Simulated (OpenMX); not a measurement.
## BaO under changes of volume

One of the cells (21.213 Å³/atom); the others are scaled copies at fixed shape and fractional positions:

```
CELL_PARAMETERS angstrom
0.00000 2.76821 2.76821
2.76821 0.00000 2.76821
2.76821 2.76821 0.00000
ATOMIC_POSITIONS crystal
Ba 0.00000 0.00000 0.00000
O 0.50000 0.50000 0.50000
```

* Program: OpenMX 3.8.5
* Functional: PBE
* Potentials or basis: OpenMX 2013 PBE set, Ba10.0-s3p2d2, O6.0-s2p2d1, fixed grid of 40 × 40 × 40 points
* k mesh: 9 × 9 × 9
* Occupations: fermi-dirac, width 0.05 eV
* Spin: no spin polarisation

```csv
volume (Å³/atom),energy over the lowest point (meV/atom),gap on the mesh (eV)
19.549,88.74,1.35
19.965,?,?
20.381,38.65,1.54
21.213,11.10,1.69
21.629,3.74,1.73
22.045,0.00,1.76
```

Question: What does the run at 19.965 Å³/atom give?

Answer: Energy over the lowest point 60.56 meV/atom; gap on the mesh 1.45 eV.

Worked out: A Birch-Murnaghan fit of order 3 (a polynomial in V^(-2/3)) to the other rows has its minimum at 22.38 Å³/atom, just outside them, with B0 = V·E''(V) = 54 GPa (rough, since the energies scatter). It gives 60.45 meV/atom at 19.965 Å³/atom, against the run's 60.56. A parabola through the other rows of the gap, of slope 4.77 eV per unit of ln V there, gives 1.46 eV, against the run's 1.45.

Energies are extrapolated to zero smearing.

Caveats: spin-orbit coupling is left out, which moves the levels of the heavy elements; an odd mesh through Γ misses points on the zone boundary, where band edges often lie; the basis of atomic orbitals isn't converged, which shifts pressures, moduli and gaps.

Timing: 6 timed runs behind this (PBE single point; inputs of 2 atoms) needed 4.9 to 5.7 min of wall time each (median 5.5 min), on one thread of Intel Xeon Platinum 8488C (Sapphire Rapids). Launch command: `openmx BaO.dat -nt 1 > BaO.std`. The hosts were shared, so the times are rough.
